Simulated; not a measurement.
Crystal: CdS.

```
CELL_PARAMETERS angstrom
4.26117 0.00000 0.00000
-2.13058 3.69028 0.00000
0.00000 0.00000 5.80417
ATOMIC_POSITIONS crystal
Cd 0.00000 0.00000 0.44269
S 0.66667 0.33333 0.43431
```

Measurements of this composition are mostly on another form, of space group No. 186.

```yaml
Program: an electronic-structure code
Task: relaxation of cell and atoms
Functional: PBE
Dispersion: D3(BJ)
Potentials_or_basis: built-in PAW
Cutoff: "420 eV (not typed: the program's choice for these potentials)"
k_mesh: 7 × 7 × 5
Occupations: fermi-dirac, width 0.05 eV
Spin: no spin polarisation
```

At the start: volume 45.64 Å³/atom.

Problem. How do energy, volume and symmetry change on relaxing?

Solution. It ends after 15 steps and the volume is 28.16 Å³/atom (-38.3 %); space group P3m1 (No. 156, to 0.05 Å).

The path:
```
step  energy change (eV)  largest force (eV/Å)  volume (Å³)
   1              0.0000                0.0053        91.27
   2             -0.0073                0.0001        89.06
   3             -0.0124                0.0040        86.39
   4             -0.0248                0.0087        81.45
   5             -0.0401                0.0127        76.90
   6             -0.0577                0.0170        72.51
   7             -0.0778                0.0183        68.75
   8             -0.0898                0.0259        64.56
   9             -0.0906                0.0368        62.21
  10             -0.0990                0.0653        63.22
  11             -0.1158                0.0473        60.82
  12             -0.1199                0.0968        57.39
  13             -0.1239                0.0034        56.21
  14             -0.1239                0.0000        56.32
  15             -0.1216                0.0003        56.32
```

Final structure:
```
Cd S
1.0
     4.10685    0.00000    0.00000
    -2.05342    3.55664    0.00000
     0.00000    0.00000    3.85569
Cd S
1 1
Direct
  0.00000 0.00000 0.52660
  0.66667 0.33333 0.35040
```

Caveat: the volume moved by over 15 %; the plane-wave basis is chosen anew once the cell has moved, so the energies of steps on either side of that aren't comparable.

The PBE+D3(BJ) cell relaxation behind this (2 atoms in its input) needed 42 s (wall time) on 2 threads of Arm Neoverse V2, with a peak memory of 0.39 GiB. The command was `dft run input.yaml --threads 2 --pin off --max-ram 5632MiB --backend cpu --events-out ev --progress --plain --runs-dir out`. The host was shared, and the program was a development build.
